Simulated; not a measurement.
Crystal: CoCl2.

```xyz
3
Lattice="3.5400 0.0000 0.0000 -1.7700 3.0657 0.0000 0.0000 0.0000 5.9725" Properties=species:S:1:pos:R:3 pbc="T T T"
Co    0.0000    0.0000    0.0000
Cl    0.0000    2.0438    1.3244
Cl    1.7700    1.0219    4.6481
```

The cell comes from a database or a generator and needn't be the stable form of this composition.

Base run:

```yaml
Program: an electronic-structure code
Functional: PBE
Potentials_or_basis: built-in PAW
Cutoff: "420 eV (not typed: the program's choice for these potentials)"
k_mesh: 7 × 7 × 4
Occupations: fermi-dirac, width 0.05 eV
Spin: collinear spin, ferromagnetic start
Starting_moments: "[1.5, 0.0, 0.0] μB"
Fixed_moment: 1.5 μB
```

Its results: pressure -3.9 GPa; site moments Co +1.39; Cl +0.03 μB; largest force 0.607 eV/Å.

**Question.** The run is repeated on the same cell with these changes: fixed moment from 1.5 μB to 3 μB; moments at the start from [1.5, 0.0, 0.0] to [3.0, 0.0, 0.0]. What comes out?

**Answer.** Pressure 0.6 GPa; site moments Co +2.51; Cl +0.18 μB; largest force 0.017 eV/Å.

Caveats: this functional lacks dispersion, which binds the layers, so the pressure and a relaxed spacing across them are unreliable; the total moment is fixed, so each spin has its own Fermi level; a cell with one magnetic atom can't hold antiferromagnetic order, which such compounds often take; the thresholds are loose for stress.

Of two timed runs behind this (PBE single point; inputs of 3 atoms), the shorter took 1.7 s of wall time and the longer 2.1 s, on 2 threads of Intel Xeon 6975P-C (Granite Rapids). Launch command: `dft run input.yaml --threads 2 --pin off --max-ram 5632MiB --backend cpu --events-out ev --progress --plain --runs-dir out`. The hosts were shared, so the times are rough. The program was a development build.
